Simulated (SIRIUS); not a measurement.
## NbRu under changes of volume

One of the cells (16.462 Å³/atom); the others are scaled copies at fixed shape and fractional positions:

```
Ru Nb
1.0
     3.20509    0.00000    0.00000
     0.00000    3.20509    0.00000
     0.00000    0.00000    3.20509
Ru Nb
1 1
Cartesian
  1.6025 1.6025 1.6025
  0.0000 0.0000 0.0000
```

- Program: SIRIUS 7.10.0
- Functional: PBEsol
- Potentials or basis: PseudoDojo 0.4.1 PBEsol standard (scalar relativistic)
- Cutoff: 1152 eV
- Density cutoff: 4606 eV
- k mesh: 8 × 8 × 8
- Occupations: fermi-dirac, width 0.05 eV
- Spin: no spin polarisation

| volume (Å³/atom) | energy over the lowest point (meV/atom) | pressure (GPa) |
| --- | --- | --- |
| 15.171 | 5.46 | 5.6 |
| 15.494 | 0.00 | 0.1 |
| 15.817 | 5.10 | -4.9 |
| 16.462 | 42.78 | -13.4 |
| 16.785 | ? | ? |
| 17.108 | 111.04 | -20.1 |

What does the run at 16.785 Å³/atom give?

Energy over the lowest point 73.50 meV/atom; pressure -16.9 GPa.

Worked out: A Birch-Murnaghan fit of order 3 (a polynomial in V^(-2/3)) to the other rows has its minimum at 15.49 Å³/atom with B0 = V·E''(V) = 252 GPa and B' = 4.3. It gives 73.50 meV/atom at 16.785 Å³/atom, against the run's 73.50, and -dE/dV = -17.0 GPa, against -16.9.

Energies are extrapolated to zero smearing.

Run times: 6 timed runs behind this (PBEsol single point; inputs of 2 atoms) needed 85 to 99 s of wall time each (median 94 s), on one thread of Arm Neoverse N1. The hosts were shared, so the times are rough.
